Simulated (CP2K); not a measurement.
# PbF2 (Fluorocronite) (Fm-3m) in CP2K: settings compared

One crystal, PbF2 (Fluorocronite), is run at these levels: PBEsol, LDA, r2SCAN, TB-mBJ; tasks: band structure.

All numbers are computed with CP2K 2026.2; they aren't measurements. Logs are shortened: lines on timing, memory, paths and dates and some standing lists are left out, and cuts for length are marked.

### 1 Starting point

Symmetry: Fm-3m, No. 225, cubic system. The conventional cell has a = 5.927 Å, b = 5.927 Å, c = 5.927 Å, α = 90.00°, β = 90.00°, γ = 90.00°. Around Pb (site symmetry m-3m) lie 8 F at 2.57 Å. F (site symmetry -43m) has 4 Pb at 2.57 Å as nearest neighbours.

### 2 Band structure, PBEsol

pbf2_bands.inp

```
&GLOBAL
  PROJECT pbf2_bands
  RUN_TYPE ENERGY_FORCE
  PRINT_LEVEL LOW
&END GLOBAL
&FORCE_EVAL
  METHOD QS
  STRESS_TENSOR ANALYTICAL
  &DFT
    BASIS_SET_FILE_NAME BASIS_MOLOPT_UZH
    POTENTIAL_FILE_NAME POTENTIAL_UZH
    &MGRID
      CUTOFF 750
      REL_CUTOFF 60
      NGRIDS 5
    &END MGRID
    &QS
      METHOD GPW
      EPS_DEFAULT 1.0E-10
    &END QS
    &KPOINTS
      SCHEME MONKHORST-PACK 8 8 8
      GAMMA_CENTERED T
      SYMMETRY T
      SYMMETRY_BACKEND SPGLIB
    &END KPOINTS
    &SCF
      SCF_GUESS ATOMIC
      EPS_SCF 1.0E-6
      MAX_SCF 100
      ADDED_MOS 12
      CHOLESKY OFF
      EPS_EIGVAL 1.0E-7
      &DIAGONALIZATION ON
        ALGORITHM STANDARD
      &END DIAGONALIZATION
      &MIXING ON
        METHOD BROYDEN_MIXING
        ALPHA 0.4
        BETA 1.5
        NBUFFER 8
      &END MIXING
      &SMEAR ON
        METHOD FERMI_DIRAC
        ELECTRONIC_TEMPERATURE [K] 580.226
      &END SMEAR
    &END SCF
    &XC
      &XC_FUNCTIONAL
        &GGA_X_PBE_SOL
        &END GGA_X_PBE_SOL
        &GGA_C_PBE_SOL
        &END GGA_C_PBE_SOL
      &END XC_FUNCTIONAL
    &END XC
    &PRINT
      &KPOINTS ON
      &END KPOINTS
      &MULLIKEN ON
      &END MULLIKEN
      &MO ON
        ENERGIES T
        OCCUPATION_NUMBERS T
        &EACH
          QS_SCF 0
        &END EACH
        ADD_LAST NUMERIC
      &END MO
      &BAND_STRUCTURE
        FILE_NAME bands.bs
        ADDED_MOS 6
        &KPOINT_SET
          UNITS B_VECTOR
          NPOINTS 10
          SPECIAL_POINT GAMMA 0.00000000 0.00000000 0.00000000
          SPECIAL_POINT X 0.50000000 0.00000000 0.50000000
          SPECIAL_POINT W 0.50000000 0.25000000 0.75000000
          SPECIAL_POINT K 0.37500000 0.37500000 0.75000000
          SPECIAL_POINT GAMMA 0.00000000 0.00000000 0.00000000
          SPECIAL_POINT L 0.50000000 0.50000000 0.50000000
          SPECIAL_POINT U 0.62500000 0.25000000 0.62500000
          SPECIAL_POINT W 0.50000000 0.25000000 0.75000000
          SPECIAL_POINT L 0.50000000 0.50000000 0.50000000
          SPECIAL_POINT K 0.37500000 0.37500000 0.75000000
        &END KPOINT_SET
        &KPOINT_SET
          UNITS B_VECTOR
          NPOINTS 10
          SPECIAL_POINT U 0.62500000 0.25000000 0.62500000
          SPECIAL_POINT X 0.50000000 0.00000000 0.50000000
        &END KPOINT_SET
      &END BAND_STRUCTURE
    &END PRINT
  &END DFT
  &SUBSYS
    &CELL
      ABC 4.1912481663 4.1912481662 4.1912481663
      ALPHA_BETA_GAMMA 60.0000000005 60.0000000005 60.0000000000
      PERIODIC XYZ
    &END CELL
    &COORD
      Pb  0.0000000000 0.0000000000 0.0000000000
      F   6.2868722494 3.6297273855 2.5666048482
      F   2.0956240831 1.2099091285 0.8555349494
    &END COORD
    &KIND Pb
      BASIS_SET TZVP-MOLOPT-PBE-GTH-q4
      POTENTIAL GTH-PBE-q4
    &END KIND
    &KIND F
      BASIS_SET TZVP-MOLOPT-PBE-GTH-q7
      POTENTIAL GTH-PBE-q7
    &END KIND
    &PRINT
      &ATOMIC_COORDINATES ON
      &END ATOMIC_COORDINATES
      &CELL ON
      &END CELL
      &SYMMETRY ON
      &END SYMMETRY
    &END PRINT
  &END SUBSYS
  &PRINT
    &FORCES ON
    &END FORCES
    &STRESS_TENSOR ON
    &END STRESS_TENSOR
  &END PRINT
&END FORCE_EVAL
```

Potentials or basis: POTENTIAL_UZH Pb GTH-PBE-q4, F GTH-PBE-q7; TZVP-MOLOPT-PBE-GTH basis.

Launch:

```bash
OMP_NUM_THREADS=1 cp2k.psmp -i pbf2_bands.inp -o pbf2_bands.out
```

pbf2_bands.out:

```text

 CP2K| version string:                                       CP2K version 2026.2
 CP2K| Input file name                                            pbf2_bands.inp

 GLOBAL| Force Environment number                                              1
 GLOBAL| Basis set file name                                    BASIS_MOLOPT_UZH
 GLOBAL| Potential file name                                       POTENTIAL_UZH
 GLOBAL| MM Potential file name                                     MM_POTENTIAL
 GLOBAL| Coordinate file name                                      __STD_INPUT__
 GLOBAL| Method name                                                        CP2K
 GLOBAL| Project name                                                 pbf2_bands
 GLOBAL| Run type                                                   ENERGY_FORCE
 GLOBAL| FFT library                                                       FFTW3
 GLOBAL| Diagonalization library                                       ScaLAPACK
 GLOBAL| Cholesky decomposition library                                ScaLAPACK
 GLOBAL| DGEMM library                                                      BLAS
 GLOBAL| Direct generalized diagonalization requested                          F
 GLOBAL| Matrix multiplication library                                 ScaLAPACK
 GLOBAL| Global print level                                                  LOW
 GLOBAL| Total number of message passing processes                             1
 GLOBAL| Number of threads for this process                                    1
 GLOBAL| CPU model name                          AMD EPYC 7R43 64-Core Processor

 CELL| Volume [angstrom^3]:                                            52.061315
 CELL| Vector a [angstrom]:       4.191     0.000     0.000   |a| =     4.191248
 CELL| Vector b [angstrom]:       2.096     3.630     0.000   |b| =     4.191248
 CELL| Vector c [angstrom]:       2.096     1.210     3.422   |c| =     4.191248
 CELL| Angle (b,c), alpha [degree]:                                    60.000000
 CELL| Angle (a,c), beta  [degree]:                                    60.000000
 CELL| Angle (a,b), gamma [degree]:                                    60.000000
 CELL| Numerically orthorhombic:                                              NO
 CELL| Periodicity                                                           XYZ

 CELL_REF| Volume [angstrom^3]:                                        52.061315
 CELL_REF| Vector a [angstrom     4.191     0.000     0.000   |a| =     4.191248
 CELL_REF| Vector b [angstrom     2.096     3.630     0.000   |b| =     4.191248
 CELL_REF| Vector c [angstrom     2.096     1.210     3.422   |c| =     4.191248
 CELL_REF| Angle (b,c), alpha [degree]:                                60.000000
 CELL_REF| Angle (a,c), beta  [degree]:                                60.000000
 CELL_REF| Angle (a,b), gamma [degree]:                                60.000000
 CELL_REF| Numerically orthorhombic:                                          NO
 CELL_REF| Periodicity                                                       XYZ

 GENERATE|  Preliminary Number of Bonds generated:                             0
 GENERATE|  Achieved consistency in connectivity generation.

[... 140 lines left out ...]
  Exchange-correlation energy:                                -10.17705354659218
  Electronic entropic energy:                                  -0.00000000000001
  Fermi energy:                                                 0.09502616537487

  Total energy:                                               -51.96275260571784
  Total energy (extrapolated to T->0):                        -51.96275260571783

 MO| EIGENVALUES AND OCCUPATION NUMBERS FOR K POINT 1
 MO|
 MO|  Index      Eigenvalue [a.u.]        Eigenvalue [eV]             Occupation
 MO|      1              -0.729988             -19.863990               2.000000
 MO|      2              -0.720037             -19.593192               2.000000
 MO|      3              -0.176093              -4.791739               2.000000
 MO|      4              -0.075043              -2.042020               2.000000
 MO|      5              -0.063185              -1.719342               2.000000
 MO|      6              -0.063185              -1.719342               2.000000
[... 368 lines left out ...]
 MO|     20               0.990451              26.951553               0.000000
 MO|     21               1.029378              28.010805               0.000000
 MO| Sum:                                                              18.000000
 MO| E(Fermi):            0.095026 a.u.          2.585793 eV

 [... the levels of further k-points ...]

 !-----------------------------------------------------------------------------!
                     Mulliken Population Analysis

 #  Atom  Element  Kind  Atomic population                           Net charge
       1     Pb       1          2.554833                              1.445167
       2     F        2          7.722584                             -0.722584
       3     F        2          7.722584                             -0.722584
 # Total charge                             18.000000                 -0.000000

 !-----------------------------------------------------------------------------!

 KPOINTS| Band Structure Calculation
 KPOINTS| Number of k-point sets                                               2
 KPOINTS| Number of added MOs/bands                                            6
 KPOINTS| Number of k-points in set    1                                      91
 KPOINTS| In units of b-vector [2pi/Bohr]
 KPOINTS| Special point     1       GAMMA     0.000000     0.000000     0.000000
 KPOINTS| Special point     2           X     0.500000     0.000000     0.500000
 KPOINTS| Special point     3           W     0.500000     0.250000     0.750000
 KPOINTS| Special point     4           K     0.375000     0.375000     0.750000
 KPOINTS| Special point     5       GAMMA     0.000000     0.000000     0.000000
 KPOINTS| Special point     6           L     0.500000     0.500000     0.500000
 KPOINTS| Special point     7           U     0.625000     0.250000     0.625000
 KPOINTS| Special point     8           W     0.500000     0.250000     0.750000
 KPOINTS| Special point     9           L     0.500000     0.500000     0.500000
 KPOINTS| Special point    10           K     0.375000     0.375000     0.750000
 KPOINTS| Number of k-points in set    2                                      11
 KPOINTS| In units of b-vector [2pi/Bohr]
 KPOINTS| Special point     1           U     0.625000     0.250000     0.625000
 KPOINTS| Special point     2           X     0.500000     0.000000     0.500000

 ENERGY| Total FORCE_EVAL ( QS ) energy [hartree]            -51.962752516501929

 FORCES| Atomic forces [hartree/bohr]
 FORCES|   Atom     x               y               z               |f|
 FORCES|      1 -1.22409581E-11  5.41620376E-11  2.07456444E-11   5.92768853E-11
 FORCES|      2 -1.46618354E-07 -6.23037997E-08 -2.82929062E-08   1.61799857E-07
 FORCES|      3  1.59752634E-07  8.63832810E-08  6.05454449E-08   1.91438570E-07
 FORCES| Sum     1.31220392E-08  2.41336433E-08  3.22732843E-08
 FORCES| Total atomic force                                       4.23814291E-08

 STRESS| Analytical stress tensor [bar]
 STRESS|                        x                   y                   z
 STRESS|      x        1.58351585501E+04   9.69330617385E+00   6.85404655152E+00
 STRESS|      y        9.69330617385E+00   1.58239656973E+04   3.95685282357E+00
 STRESS|      z        6.85404655152E+00   3.95685282357E+00   1.58211666218E+04
 STRESS| 1/3 Trace                                             1.58267636231E+04
 STRESS| Determinant                                           3.96438643923E+12

 STRESS| Eigenvectors and eigenvalues of the analytical stress tensor [bar]
 STRESS|                        1                   2                   3
 STRESS| Eigenvalues   1.58183686036E+04   1.58183693749E+04   1.58435528906E+04
 STRESS|      x          -0.458611393915     -0.350707770119      0.816504531126
 STRESS|      y           0.178884785274      0.863584163509      0.471404949203
 STRESS|      z           0.870445761072     -0.362251918579      0.333313252838
```

It took 53 s on 1 thread of AMD EPYC 7R43 (Zen 3), shared host; peak memory 0.46 GiB.

Results:

```yaml
Free_energy: -1413.9784 eV
Pressure: 1.6 GPa
Band_gap_on_the_k_mesh: 4.20 eV, indirect (least direct gap 4.37 eV)
Band_gap_along_the_path: 4.20 eV, indirect (least direct gap 4.37 eV)
Mulliken_charges: Pb +1.45; F -0.72 e
```

Levels at the corners of the path, in eV from the valence-band top:
```tsv
point	band 6	band 7	band 8	band 9	band 10	band 11	band 12	band 13
Γ	-2.80	-2.18	-2.18	-2.18	6.79	6.79	6.79	10.84
X	-1.79	-1.79	-1.73	-0.17	4.20	7.90	7.90	8.81
W	-2.94	-1.79	-1.73	0.00	5.92	5.92	7.39	10.26
K	-2.30	-1.95	-1.75	-0.04	5.15	6.54	7.90	9.90
Γ	-2.80	-2.18	-2.18	-2.18	6.79	6.79	6.79	10.84
L	-2.92	-2.44	-2.44	-0.07	4.83	7.71	7.71	14.32
U	-2.30	-1.95	-1.75	-0.04	5.15	6.54	7.90	9.90
W	-2.94	-1.79	-1.73	0.00	5.92	5.92	7.39	10.26
L	-2.92	-2.44	-2.44	-0.07	4.83	7.71	7.71	14.32
K	-2.30	-1.95	-1.75	-0.04	5.15	6.54	7.90	9.90
U	-2.30	-1.95	-1.75	-0.04	5.15	6.54	7.90	9.90
X	-1.79	-1.79	-1.73	-0.17	4.20	7.90	7.90	8.81
```

Caveat: Mulliken charges move with the basis; the potentials were made for another functional, which shifts forces and pressure; spin-orbit coupling is left out, which as a rule narrows the gap of such compounds by several tenths of an eV; the basis of atomic orbitals isn't converged, which shifts pressures, moduli and gaps. PBEsol gaps usually lie below the measured ones, often by a third to a half.

### 3 Band structure, LDA

pbf2_bands.inp, as its differences from that of step 2:

```diff
@@ -10,3 +10,3 @@
     BASIS_SET_FILE_NAME BASIS_MOLOPT_UZH
-    POTENTIAL_FILE_NAME POTENTIAL_UZH
+    POTENTIAL_FILE_NAME GTH_POTENTIALS
     &MGRID
@@ -18,3 +18,3 @@
       METHOD GPW
-      EPS_DEFAULT 1.0E-10
+      EPS_DEFAULT 1.0E-9
     &END QS
@@ -44,3 +44,3 @@
         METHOD FERMI_DIRAC
-        ELECTRONIC_TEMPERATURE [K] 580.226
+        ELECTRONIC_TEMPERATURE 1160.45
       &END SMEAR
@@ -49,6 +49,6 @@
       &XC_FUNCTIONAL
-        &GGA_X_PBE_SOL
-        &END GGA_X_PBE_SOL
-        &GGA_C_PBE_SOL
-        &END GGA_C_PBE_SOL
+        &LDA_X
+        &END LDA_X
+        &LDA_C_PW
+        &END LDA_C_PW
       &END XC_FUNCTIONAL
@@ -70,6 +70,6 @@
         FILE_NAME bands.bs
-        ADDED_MOS 6
+        ADDED_MOS 2
         &KPOINT_SET
           UNITS B_VECTOR
-          NPOINTS 10
+          NPOINTS 6
           SPECIAL_POINT GAMMA 0.00000000 0.00000000 0.00000000
@@ -87,3 +87,3 @@
           UNITS B_VECTOR
-          NPOINTS 10
+          NPOINTS 6
           SPECIAL_POINT U 0.62500000 0.25000000 0.62500000
@@ -101,5 +101,6 @@
     &COORD
+      SCALED
       Pb  0.0000000000 0.0000000000 0.0000000000
-      F   6.2868722494 3.6297273855 2.5666048482
-      F   2.0956240831 1.2099091285 0.8555349494
+      F   0.7500000000 0.7500000000 0.7500000000
+      F   0.2500000000 0.2500000000 0.2500000000
     &END COORD
@@ -107,3 +108,3 @@
       BASIS_SET TZVP-MOLOPT-PBE-GTH-q4
-      POTENTIAL GTH-PBE-q4
+      POTENTIAL GTH-PADE-q4
     &END KIND
@@ -111,3 +112,3 @@
       BASIS_SET TZVP-MOLOPT-PBE-GTH-q7
-      POTENTIAL GTH-PBE-q7
+      POTENTIAL GTH-PADE-q7
     &END KIND
```

Potentials or basis: GTH_POTENTIALS Pb GTH-PADE-q4, F GTH-PADE-q7; TZVP-MOLOPT-PBE-GTH basis.

Launch:

```bash
OMP_NUM_THREADS=1 cp2k.psmp -i pbf2_bands.inp -o pbf2_bands.out
```

pbf2_bands.out:

```text

 CP2K| version string:                                       CP2K version 2026.2
 CP2K| Input file name                                            pbf2_bands.inp

 GLOBAL| Force Environment number                                              1
 GLOBAL| Basis set file name                                    BASIS_MOLOPT_UZH
 GLOBAL| Potential file name                                      GTH_POTENTIALS
 GLOBAL| MM Potential file name                                     MM_POTENTIAL
 GLOBAL| Coordinate file name                                      __STD_INPUT__
 GLOBAL| Method name                                                        CP2K
 GLOBAL| Project name                                                 pbf2_bands
 GLOBAL| Run type                                                   ENERGY_FORCE
 GLOBAL| FFT library                                                       FFTW3
[... 8 lines left out ...]
 GLOBAL| CPU model name                          AMD EPYC 7R43 64-Core Processor

 CELL| Volume [angstrom^3]:                                            52.061315
 CELL| Vector a [angstrom]:       4.191     0.000     0.000   |a| =     4.191248
 CELL| Vector b [angstrom]:       2.096     3.630     0.000   |b| =     4.191248
 CELL| Vector c [angstrom]:       2.096     1.210     3.422   |c| =     4.191248
 CELL| Angle (b,c), alpha [degree]:                                    60.000000
 CELL| Angle (a,c), beta  [degree]:                                    60.000000
 CELL| Angle (a,b), gamma [degree]:                                    60.000000
 CELL| Numerically orthorhombic:                                              NO
 CELL| Periodicity                                                           XYZ

[... 554 lines left out ...]
 KPOINTS| Number of k-points in set    1                                      55
 KPOINTS| In units of b-vector [2pi/Bohr]
 KPOINTS| Special point     1       GAMMA     0.000000     0.000000     0.000000
 KPOINTS| Special point     2           X     0.500000     0.000000     0.500000
 KPOINTS| Special point     3           W     0.500000     0.250000     0.750000
 KPOINTS| Special point     4           K     0.375000     0.375000     0.750000
 KPOINTS| Special point     5       GAMMA     0.000000     0.000000     0.000000
 KPOINTS| Special point     6           L     0.500000     0.500000     0.500000
 KPOINTS| Special point     7           U     0.625000     0.250000     0.625000
 KPOINTS| Special point     8           W     0.500000     0.250000     0.750000
 KPOINTS| Special point     9           L     0.500000     0.500000     0.500000
 KPOINTS| Special point    10           K     0.375000     0.375000     0.750000
 KPOINTS| Number of k-points in set    2                                       7
 KPOINTS| In units of b-vector [2pi/Bohr]
 KPOINTS| Special point     1           U     0.625000     0.250000     0.625000
 KPOINTS| Special point     2           X     0.500000     0.000000     0.500000

 ENERGY| Total FORCE_EVAL ( QS ) energy [hartree]            -52.159296542859764

 FORCES| Atomic forces [hartree/bohr]
 FORCES|   Atom     x               y               z               |f|
 FORCES|      1 -2.34478188E-10 -1.42442172E-09  1.20077114E-09   1.87771366E-09
 FORCES|      2 -7.47686513E-10 -3.10924709E-08 -2.94848753E-08   4.28562557E-08
 FORCES|      3  9.85389486E-10  3.25176672E-08  2.82895328E-08   4.31122644E-08
 FORCES| Sum     3.22478520E-12  7.74621166E-13  5.42872741E-12
 FORCES| Total atomic force                                       6.36163177E-12

 STRESS| Analytical stress tensor [bar]
 STRESS|                        x                   y                   z
 STRESS|      x       -4.89950351004E+04   1.82127073027E-03   1.59604069154E-03
 STRESS|      y        1.82127073027E-03  -4.89953109763E+04   7.78062819112E-02
 STRESS|      z        1.59604069154E-03   7.78062819112E-02  -4.89954506016E+04
 STRESS| 1/3 Trace                                            -4.89952655594E+04
 STRESS| Determinant                                          -1.17614901117E+14

 STRESS| Eigenvectors and eigenvalues of the analytical stress tensor [bar]
 STRESS|                        1                   2                   3
 STRESS| Eigenvalues  -4.89954853253E+04  -4.89952762759E+04  -4.89950350771E+04
 STRESS|      x          -0.001588778646     -0.009592494030      0.999952728803
 STRESS|      y          -0.407513764037      0.913163030544      0.008112445238
 STRESS|      z           0.913197682817      0.407481611494      0.005359887272
```

It took 42 s on 1 thread of AMD EPYC 7R43 (Zen 3), shared host; peak memory 0.44 GiB.

Results:

| Property | Result |
| --- | --- |
| Free energy | -1419.3266 eV |
| Pressure | -4.9 GPa |
| Band gap on the k mesh | 4.17 eV, indirect (least direct gap 4.36 eV) |
| Band gap along the path | 4.17 eV, indirect (least direct gap 4.36 eV) |
| Mulliken charges | Pb +1.38; F -0.69 e |

Levels at the corners of the path, in eV from the valence-band top:
| point | band 6 | band 7 | band 8 | band 9 | band 10 | band 11 | band 12 | band 13 |
| --- | --- | --- | --- | --- | --- | --- | --- | --- |
| Γ | -2.55 | -1.92 | -1.92 | -1.92 | 6.58 | 6.58 | 6.58 | 10.77 |
| X | -1.53 | -1.53 | -1.45 | -0.19 | 4.17 | 7.70 | 7.70 | 8.92 |
| W | -2.69 | -1.51 | -1.47 | 0.00 | 5.85 | 5.85 | 7.33 | 10.13 |
| K | -2.04 | -1.69 | -1.48 | -0.04 | 5.10 | 6.50 | 7.68 | 9.91 |
| Γ | -2.55 | -1.92 | -1.92 | -1.92 | 6.58 | 6.58 | 6.58 | 10.77 |
| L | -2.66 | -2.19 | -2.19 | -0.02 | 4.87 | 7.45 | 7.45 | 14.41 |
| U | -2.04 | -1.69 | -1.48 | -0.04 | 5.10 | 6.50 | 7.68 | 9.91 |
| W | -2.69 | -1.51 | -1.47 | 0.00 | 5.85 | 5.85 | 7.33 | 10.13 |
| L | -2.66 | -2.19 | -2.19 | -0.02 | 4.87 | 7.45 | 7.45 | 14.41 |
| K | -2.04 | -1.69 | -1.48 | -0.04 | 5.10 | 6.50 | 7.68 | 9.91 |
| U | -2.04 | -1.69 | -1.48 | -0.04 | 5.10 | 6.50 | 7.68 | 9.91 |
| X | -1.53 | -1.53 | -1.45 | -0.19 | 4.17 | 7.70 | 7.70 | 8.92 |

Caveat: Mulliken charges move with the basis; spin-orbit coupling is left out, which as a rule narrows the gap of such compounds by several tenths of an eV; the basis of atomic orbitals isn't converged, which shifts pressures, moduli and gaps.

(Part 1 of 2 ends here.)
